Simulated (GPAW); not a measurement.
# RbCl (Fm-3m) in GPAW: further runs, part 2 of 2

GPAW 26.7.0. Earlier steps stand in the parts before.

## 4. Band structure, r2SCAN

Contents of run.py:

```python
from ase import Atoms
from ase.dft.bandgap import bandgap
from ase.io import write
from ase.units import GPa
from gpaw import GPAW, PW

atoms = Atoms(['Rb', 'Cl'],
              cell=[[0.0, 3.274, 3.274],
                    [3.274, 0.0, 3.274],
                    [3.274, 3.274, 0.0]],
              scaled_positions=[[0.0, 0.0, 0.0],
                                [0.5, 0.5, 0.5]],
              pbc=True)

calc = GPAW(mode=PW(600),
            xc='MGGA_X_R2SCAN+MGGA_C_R2SCAN',
            kpts={'size': (7, 7, 7), 'gamma': True},
            occupations={'name': 'fermi-dirac', 'width': 0.05},
            nbands=16,
            convergence={'density': 1e-05, 'energy': 1e-05},
            maxiter=150,
            txt='gpaw.txt')
atoms.calc = calc
energy = atoms.get_potential_energy()
forces = atoms.get_forces()
stress = atoms.get_stress()
calc.write('gs.gpw')
write('result.traj', atoms)
print(f'Energy: {energy:.6f} eV')
print('Forces (eV/A):')
print(forces.round(4))
print('Stress (GPa):', (stress / GPa).round(3))
print('Fermi level:', round(calc.get_fermi_level(), 4), 'eV')
print(f'Gap: {bandgap(calc)[0]:.4f} eV, direct: {bandgap(calc, direct=True)[0]:.4f} eV')

path = atoms.cell.bandpath('GXWKGLUWLK,UX', npoints=80, eps=1e-4)
bs_calc = calc.fixed_density(kpts=path, symmetry='off', nbands=30,
                             convergence={'bands': 'CBM+6.0', 'eigenstates': 1e-6}, txt='bands.txt')
bs = bs_calc.band_structure()
bs.write('bs.json')
print(f'Gap on the path: {bandgap(bs_calc)[0]:.4f} eV')
```

Potentials or basis: GPAW PAW data sets (gpaw-data 1.2.1), pw.

The run is started by

```bash
OMP_NUM_THREADS=1 python run.py
```

gpaw.txt:

```text
__  _  _
 | _ |_)|_||  |
 |__||  | ||/\| - 26.7.0

Input parameters:
  mode=PW(ecut=600.0),
  convergence={'density': 1e-05, 'energy': 1e-05},
  kpts=MonkhorstPack(size=(7, 7, 7), gamma=True),
  maxiter=150,
  nbands=16,
  occupations=Occupations(name='fermi-dirac', width=0.05),
  xc=XC(name='MGGA_X_R2SCAN+MGGA_C_R2SCAN')

Diagonalizing LCAO Hamiltonian
Converting LCAO to pw mode

                 Cl

       Rb

Atoms  # Å, Bohr magnetons
|   | symbol |        x |        y |        z |    initial magnetic moments |
|---|--------|----------|----------|----------|-----------------------------|
| 0 |     Rb | 0.000000 | 0.000000 | 0.000000 | ( 0.0000,  0.0000,  0.0000) |
| 1 |     Cl | 3.274000 | 3.274000 | 3.274000 | ( 0.0000,  0.0000,  0.0000) |

Unit cell  # Å
| periodic |        x |        y |        z |  lengths |    angles |
|----------|----------|----------|----------|----------|-----------|
|      yes | 0.000000 | 3.274000 | 3.274000 | 4.630135 | 60.000000 |
|      yes | 3.274000 | 0.000000 | 3.274000 | 4.630135 | 60.000000 |
|      yes | 3.274000 | 3.274000 | 0.000000 | 4.630135 | 60.000000 |

Number of symmetries: 48
Symmetry operations  # r_c * U_cc + t_c -> r_c
|    | kind |            matrix            |
|----|------|------------------------------|
|  0 |  σ   |  1, 0, 0,  1, 0,-1,  1,-1, 0 |
|  1 |  C2  |  1, 0, 0,  1,-1, 0,  1, 0,-1 |
|  2 |  E   |  1, 0, 0,  0, 1, 0,  0, 0, 1 |
|  3 |  σ   |  1, 0, 0,  0, 0, 1,  0, 1, 0 |
|  4 |  C4  |  1, 0,-1,  1, 0, 0,  1,-1, 0 |
|  5 |  S6  |  1, 0,-1,  1,-1, 0,  1, 0, 0 |
|  6 |  σ   |  1, 0,-1,  0, 1,-1,  0, 0,-1 |
|  7 |  C3  |  1, 0,-1,  0, 0,-1,  0, 1,-1 |
|  8 |  S6  |  1,-1, 0,  1, 0, 0,  1, 0,-1 |
|  9 |  C4  |  1,-1, 0,  1, 0,-1,  1, 0, 0 |
| 10 |  C3  |  1,-1, 0,  0,-1, 1,  0,-1, 0 |
| 11 |  σ   |  1,-1, 0,  0,-1, 0,  0,-1, 1 |
| 12 |  σ   |  0, 1, 0,  1, 0, 0,  0, 0, 1 |
| 13 |  C4  |  0, 1, 0,  0, 1,-1, -1, 1, 0 |
| 14 |  C3  |  0, 1, 0,  0, 0, 1,  1, 0, 0 |
| 15 |  S6  |  0, 1, 0, -1, 1, 0,  0, 1,-1 |
| 16 |  C2  |  0, 1,-1,  1, 0,-1,  0, 0,-1 |
| 17 |  σ   |  0, 1,-1,  0, 1, 0, -1, 1, 0 |
| 18 |  S4  |  0, 1,-1,  0, 0,-1,  1, 0,-1 |
| 19 |  C4  |  0, 1,-1, -1, 1, 0,  0, 1, 0 |
| 20 |  C3  |  0, 0, 1,  1, 0, 0,  0, 1, 0 |
| 21 |  σ   |  0, 0, 1,  0, 1, 0,  1, 0, 0 |
| 22 |  S6  |  0, 0, 1,  0,-1, 1, -1, 0, 1 |
| 23 |  C4  |  0, 0, 1, -1, 0, 1,  0,-1, 1 |
| 24 |  S4  |  0, 0,-1,  1, 0,-1,  0, 1,-1 |
| 25 |  C3  |  0, 0,-1,  0, 1,-1,  1, 0,-1 |
| 26 |  C2  |  0, 0,-1,  0,-1, 0, -1, 0, 0 |
| 27 |  S6  |  0, 0,-1, -1, 0, 0,  0,-1, 0 |
| 28 |  S4  |  0,-1, 1,  1,-1, 0,  0,-1, 0 |
| 29 |  C4  |  0,-1, 1,  0, 0, 1, -1, 0, 1 |
| 30 |  C2  |  0,-1, 1,  0,-1, 0,  1,-1, 0 |
| 31 |  σ   |  0,-1, 1, -1, 0, 1,  0, 0, 1 |
| 32 |  C3  |  0,-1, 0,  1,-1, 0,  0,-1, 1 |
| 33 |  S6  |  0,-1, 0,  0, 0,-1, -1, 0, 0 |
| 34 |  S4  |  0,-1, 0,  0,-1, 1,  1,-1, 0 |
| 35 |  C2  |  0,-1, 0, -1, 0, 0,  0, 0,-1 |
| 36 |  C2  | -1, 1, 0,  0, 1, 0,  0, 1,-1 |
| 37 |  S6  | -1, 1, 0,  0, 1,-1,  0, 1, 0 |
| 38 |  S4  | -1, 1, 0, -1, 0, 1, -1, 0, 0 |
| 39 |  C3  | -1, 1, 0, -1, 0, 0, -1, 0, 1 |
| 40 |  S6  | -1, 0, 1,  0, 0, 1,  0,-1, 1 |
| 41 |  C2  | -1, 0, 1,  0,-1, 1,  0, 0, 1 |
| 42 |  C3  | -1, 0, 1, -1, 1, 0, -1, 0, 0 |
| 43 |  S4  | -1, 0, 1, -1, 0, 0, -1, 1, 0 |
| 44 |  C2  | -1, 0, 0,  0, 0,-1,  0,-1, 0 |
| 45 |  i   | -1, 0, 0,  0,-1, 0,  0, 0,-1 |
| 46 |  σ   | -1, 0, 0, -1, 1, 0, -1, 0, 1 |
| 47 |  C2  | -1, 0, 0, -1, 0, 1, -1, 1, 0 |

BZ-sampling:
  Number of BZ points: 343
  Number of IBZ points: 20

  Monkhorst-Pack size: [7, 7, 7]
  Monkhorst-Pack shift: [0, 0, 0]

K-points  # in reciprocal-cell coordinates
|     |                                coordinates |     weight |
|-----|--------------------------------------------|------------|
|   0 | (  0.00000000,   0.00000000,   0.00000000) | 0.00291545 |
|   1 | (  0.14285714,   0.14285714,   0.00000000) | 0.01749271 |
|   2 | (  0.14285714,   0.14285714,   0.14285714) | 0.02332362 |
|   3 | (  0.28571429,   0.14285714,   0.14285714) | 0.03498542 |
|   4 | (  0.28571429,   0.28571429,   0.00000000) | 0.01749271 |
|   5 | (  0.28571429,   0.28571429,   0.14285714) | 0.06997085 |
|   6 | (  0.28571429,   0.28571429,   0.28571429) | 0.02332362 |
|   7 | (  0.42857143,  -0.28571429,  -0.28571429) | 0.03498542 |
|   8 | (  0.42857143,   0.28571429,  -0.42857143) | 0.13994169 |
|   9 | (  0.42857143,   0.28571429,  -0.28571429) | 0.06997085 |
| ... |                                            |            |
|  19 | (  0.42857143,   0.42857143,   0.42857143) | 0.02332362 |

Plane wave coefficients: 2397
Cutoff: 600.0 eV

Spin-components: 1 (collinear spins)
Bands:           16
Projectors:      10
Spin-degeneracy: 2
Datatype:        complex128

Parallelization:
  kpt:    1
  domain: 1
  band:   1

Density:
  Valence electrons: 16.0
  Components: 1
  Grid points: [27 27 27]
  Charge: 0.0  # |e|

Potential:
  Grid points: [27 27 27]

species:
  Rb:
    name:    Rubidium
    Z:       37.0
    valence: 9
    core:    28
    charge:  0.0  # [|e|]
    compensation charges:
      type: gauss
      rc: 0.38  # [Å]
      lmax: 2
    cutoffs:
      filter: 2.43  # [Å]
      core: 1.99  # [Å]
    projectors
    | kind |    occ | energy [eV] | rcut [Å] |
    |------|--------|-------------|----------|
    |   4s |  2.000 |     -31.879 |    1.376 |
    |   5s |  1.000 |      -2.231 |    1.376 |
    |   4p |  6.000 |     -15.966 |    1.270 |
    |    p |        |      11.245 |    1.270 |
    |    d |        |       0.000 |    1.217 |

    Using partial waves for Rb as LCAO basis

  Cl:
    name:    Chlorine
    Z:       17.0
    valence: 7
    core:    10
    charge:  0.0  # [|e|]
    compensation charges:
      type: gauss
      rc: 0.25  # [Å]
      lmax: 2
    cutoffs:
      filter: 1.40  # [Å]
      core: 1.49  # [Å]
    projectors
    | kind |    occ | energy [eV] | rcut [Å] |
    |------|--------|-------------|----------|
    |   3s |  2.000 |     -20.689 |    0.794 |
    |   3p |  5.000 |      -8.594 |    0.794 |
    |    s |        |       6.523 |    0.794 |
    |    p |        |      18.617 |    0.794 |
    |    d |        |       0.000 |    0.794 |

    Using partial waves for Cl as LCAO basis

Reference energy: -93658.301819  # eV

eigensolver:
  PPCG
  Converge bands: occupied
  niter=2

density mixing:
  MSR1-Mixer
  Pratt-step length: 0.05
  Maximum mixing coefficient: 0.75
  Old densities: 10
  SVD Regularization: 0.005
  Good broyden scale: 1.0
  Trust region scale: 1.0
  Backstep threshold: 4.0
  History deletion threshold: 6.0
  Fourier metric: weight=20.0, sigma=0.015

occupation numbers:
  Fermi-Dirac:
    width: 0.0500  # eV

poisson solver:
  ecut: 4800.0  # eV

xc functional:
  name: MGGA_X_R2SCAN+MGGA_C_R2SCAN with 2 nearest neighbor stencil

convergence criteria:
- Maximum integral of absolute [dens]ity change: 1e-05 electrons / valence electron
- Maximum [total energy] change in last 3 cyles: 1e-05 eV / valence electron
- Maximum integral of absolute [eigenst]ate change: 4e-08 eV^2 / valence electron
maximum number of iterations: 150

SCF iterations
|iter     | |      energy | eigst |  dens |
|---------|-|-------------|-------|-------|
|iter:   1| |  -26.422641 | -0.72 |       |
|iter:   2| |  -22.047765 | -1.58 | -1.28 |
|iter:   3| |-1054977.130686 | +4.96 | -1.26 |
|iter:   4| |    0.965627 | +1.82 | +1.85 |
|iter:   5| |  -22.169151 | +1.27 | -0.35 |
|iter:   6| |  -21.903994 | -0.80 | -1.49 |
|iter:   7| |  -21.909677 | -2.29 | -1.49 |
|iter:   8| |  -21.897507 | -2.68 | -1.62 |
|iter:   9| |  -21.896111 | -3.95 | -2.10 |
|iter:  10| |  -21.896041 | -4.40 | -2.33 |
|iter:  11| |  -21.896327 | -5.09 | -2.67 |
|iter:  12| |  -21.896423 | -5.20 | -2.96 |
|iter:  13| |  -21.896424c| -6.62 | -4.05 |
|iter:  14| |  -21.896424c| -7.93c| -4.83 |
|iter:  15| |  -21.896424c| -8.31c| -5.57c|

Converged in 15 steps
Energy contributions relative to reference atoms: (reference = -93658.301819)

Energy contributions:
  Kinetic:           3.249247
  Coulomb:          -2.512396
  Zero:             -0.261411
  External:          0.000000
  Xc:              -22.371864
  Entropy:          -0.000000
  Spinorbit:         0.000000
  ----------------------------
  Free energy:     -21.896424
  Extrapolated:    -21.896424

dipole moment: (-25.074402, -25.074402, -25.074402)  # |e|*Ang

Fermi level: 2.754
Eigenvalues  # (at kpt = [0.000, 0.000, 0.000])
| band index |      eig [eV] | occ [0-2] |
|------------|---------------|-----------|
|          0 |       -25.193 |     2.000 |
|          1 |       -13.120 |     2.000 |
|          2 |        -8.691 |     2.000 |
|          3 |        -8.691 |     2.000 |
|          4 |        -8.691 |     2.000 |
|          5 |        -0.564 |     2.000 |
[... 8 lines left out ...]
|         14 |        11.887 |     0.000 |
|         15 |        17.215 |     0.000 |

Gap: 5.650 eV
Transition (v -> c):
  (s=0, k=0, n=7, [0.00, 0.00, 0.00]) -> (s=0, k=0, n=8, [0.00, 0.00, 0.00])
No difference between direct/indirect transitions

Forces  # eV/Ang
|       x |        y |       z |
|---------|----------|---------|
| 0.00000 | -0.00000 | 0.00000 |  # Rb   0
| 0.00000 |  0.00000 | 0.00000 |  # Cl   1

Stress tensor  # eV/Ang^3
|         x |         y |         z |
|-----------|-----------|-----------|
| -0.003157 | -0.000000 |  0.000000 |
| -0.000000 | -0.003157 |  0.000000 |
|  0.000000 |  0.000000 | -0.003157 |

# Writing to gs.gpw (mode='')
```

Hardware: 1 thread of Arm Neoverse V1, shared host.

What came out:

* Free energy: -21.8964 eV
* Pressure: 0.5 GPa
* Band gap on the k mesh: 5.65 eV, direct
* Band gap along the path: 5.65 eV, direct

Levels at the corners of the path, in eV from the valence-band top:
| point | band 5 | band 6 | band 7 | band 8 | band 9 | band 10 | band 11 | band 12 |
| --- | --- | --- | --- | --- | --- | --- | --- | --- |
| Γ | -8.13 | 0.00 | 0.00 | 0.00 | 5.65 | 8.61 | 8.61 | 8.61 |
| X | -8.23 | -0.32 | -0.10 | -0.10 | 6.65 | 8.97 | 10.31 | 10.95 |
| W | -8.11 | -0.44 | -0.24 | -0.24 | 8.18 | 8.18 | 10.28 | 10.32 |
| K | -8.18 | -0.40 | -0.29 | -0.22 | 7.43 | 9.27 | 9.99 | 10.71 |
| Γ | -8.13 | 0.00 | 0.00 | 0.00 | 5.65 | 8.61 | 8.61 | 8.61 |
| L | -8.09 | -0.87 | -0.34 | -0.34 | 8.27 | 8.60 | 10.97 | 10.97 |
| U | -8.18 | -0.40 | -0.29 | -0.22 | 7.43 | 9.27 | 9.99 | 10.71 |
| W | -8.11 | -0.44 | -0.24 | -0.24 | 8.18 | 8.18 | 10.28 | 10.32 |
| L | -8.09 | -0.87 | -0.34 | -0.34 | 8.27 | 8.60 | 10.97 | 10.97 |
| K | -8.18 | -0.40 | -0.29 | -0.22 | 7.43 | 9.27 | 9.99 | 10.71 |
| U | -8.18 | -0.40 | -0.29 | -0.22 | 7.43 | 9.27 | 9.99 | 10.71 |
| X | -8.23 | -0.32 | -0.10 | -0.10 | 6.65 | 8.97 | 10.31 | 10.95 |

Caveat: the PAW data sets were made with another functional, which shifts forces and pressure a little. r2SCAN opens gaps a little over a GGA but as a rule still falls short of measured ones.

## 5. Equation of state, r2SCAN

Contents of run.py:

```python
from ase import Atoms
from ase.eos import EquationOfState
from ase.io import Trajectory
from ase.units import GPa
from gpaw import GPAW, PW

atoms = Atoms(['Rb', 'Cl'],
              cell=[[0.0, 3.274, 3.274],
                    [3.274, 0.0, 3.274],
                    [3.274, 3.274, 0.0]],
              scaled_positions=[[0.0, 0.0, 0.0],
                                [0.5, 0.5, 0.5]],
              pbc=True)

traj = Trajectory('eos.traj', 'w')
volumes, energies = [], []
for x in [0.94, 0.96, 0.98, 1.0, 1.02, 1.04, 1.06]:
    a = atoms.copy()
    a.set_cell(atoms.cell * x**(1 / 3), scale_atoms=True)
    calc = GPAW(mode=PW(600),
                xc='MGGA_X_R2SCAN+MGGA_C_R2SCAN',
                kpts={'size': (7, 7, 7), 'gamma': True},
                occupations={'name': 'fermi-dirac', 'width': 0.05},
                nbands=16,
                convergence={'density': 1e-05, 'energy': 1e-05},
                maxiter=150,
                txt=f'eos-{x:.2f}.txt')
    a.calc = calc
    energies.append(a.get_potential_energy(force_consistent=True))
    volumes.append(a.get_volume())
    p = -a.get_stress()[:3].mean() / GPa
    calc.write(f'eos-{x:.2f}.gpw')
    traj.write(a)
    print(f'{x:.2f} {volumes[-1]:10.4f} A^3 {energies[-1]:14.6f} eV {p:9.3f} GPa', flush=True)

v0, e0, B = EquationOfState(volumes, energies, eos='birchmurnaghan').fit()
print(f'V0 = {v0:.4f} A^3, E0 = {e0:.6f} eV, B0 = {B / GPa:.2f} GPa')
```

The run is started by

```bash
OMP_NUM_THREADS=1 python run.py
```

Hardware: 1 thread of Arm Neoverse V1, shared host.

It converged, with:

```yaml
Equilibrium_volume: "36.23 Å³/atom (rough: see the caveat)"
Bulk_modulus: 16.7 GPa (rough)
```

Energy against volume, from the lowest point:
```csv
volume (Å³/atom),energy (meV/atom)
32.989,18.18
33.690,10.65
34.392,5.29
35.094,1.87
35.796,0.17
36.498,0.00
37.200,1.19
```

Caveat: the PAW data sets were made with another functional, which shifts forces and pressure a little.

## 6. The runs side by side

```csv
task,level,potentials or basis,band path,band points,gap on the mesh (eV),pressure (GPa)
band structure,PBEsol,"PAW data sets generated in the run's folder for this functional, pw","GXWKGLUWLK,UX",80,4.89,-0.1
equation of state,PBEsol,"PAW data sets generated in the run's folder for this functional, pw",-,-,-,-
band structure,r2SCAN,"GPAW PAW data sets (gpaw-data 1.2.1), pw","GXWKGLUWLK,UX",80,5.65,0.5
equation of state,r2SCAN,"GPAW PAW data sets (gpaw-data 1.2.1), pw",-,-,-,-
```

Alike in all rows: no spin polarisation; cell as given; k mesh 7 × 7 × 7; cutoff (eV) 600; smearing fermi-dirac 0.05 eV.

Caveats: the PAW data sets were made with another functional, which shifts forces and pressure a little (some runs).

Absolute energies hang on the potentials; compare differences alone.
